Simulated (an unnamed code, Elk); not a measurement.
# Core levels against volume in BaS

```xyz
2
Lattice="0.0000 3.1938 3.1938 3.1938 0.0000 3.1938 3.1938 3.1938 0.0000" Properties=species:S:1:pos:R:3 pbc="T T T"
Ba    0.0000    0.0000    0.0000
S     3.1938    3.1938    3.1938
```

Atoms are numbered in the order listed.

The cell is COD entry 9008600, as deposited and not checked against the literature; nothing was relaxed.

Theory: DFT, PBE, all-electron APW+lo, Dirac cores, scalar-relativistic bands (Elk 11.2.3 with local patches).

Settings: a Γ-centred 7×7×7 k mesh, Fermi–Dirac smearing of 0.0136 eV, R·Kmax = 8 on the mean sphere radius, lmax = 10, no spin polarisation; local orbitals for empty d or f shells were added to the species files; the unnamed code's LAPW agrees with Elk's plain run of this crystal within 0.15 eV in the gap (where the two part, Elk's levels and gaps are left out).

The cell is scaled evenly. Fractional coordinates are held (clamped ions).

Sphere radii are held at Ba 2.80, S 2.20 bohr; cores are solved by the Dirac equation on point nuclei.

Only quantities that a quadratic follows smoothly over the whole series are listed; rougher ones are left out.

```csv
ln(V/Vcell),Ba 4p3/2 below the valence top (eV),S 2p3/2 below the valence top (eV)
-0.0619,168.027,147.390
-0.0408,168.120,147.405
-0.0101,168.257,147.427
0.0000,168.302,147.434
0.0100,168.347,147.441
0.0198,168.391,147.448
0.0392,168.478,147.462
0.0583,168.563,147.476
```

(1) Fit the series: how does the valence top move against each core level?

(2) One run, at ln(V/Vcell) = -0.0202, is withheld. Predict its row.

Answers

(1) Least-squares fits y = p0 + p1 x + p2 x² to the rows give Ba 4p3/2 below the valence top (eV): p1 = 4.47, p2 = 0.24; S 2p3/2 below the valence top (eV): p1 = 0.714, p2 = 0.082. Were the core levels fixed on an absolute scale, p1 would be the deformation potential of the valence top; they shift too, and differently on each atom.

(2) The fits give 168.212, 147.420; the run gave 168.212, 147.420.

Wall time of the runs with 2 atoms in the input: unnamed code, 15 s. They ran on one thread of various Arm Neoverse and Intel Xeon processors. The times give a sense of scale. The hosts were shared, so the times are rough. The unnamed code was a development build.
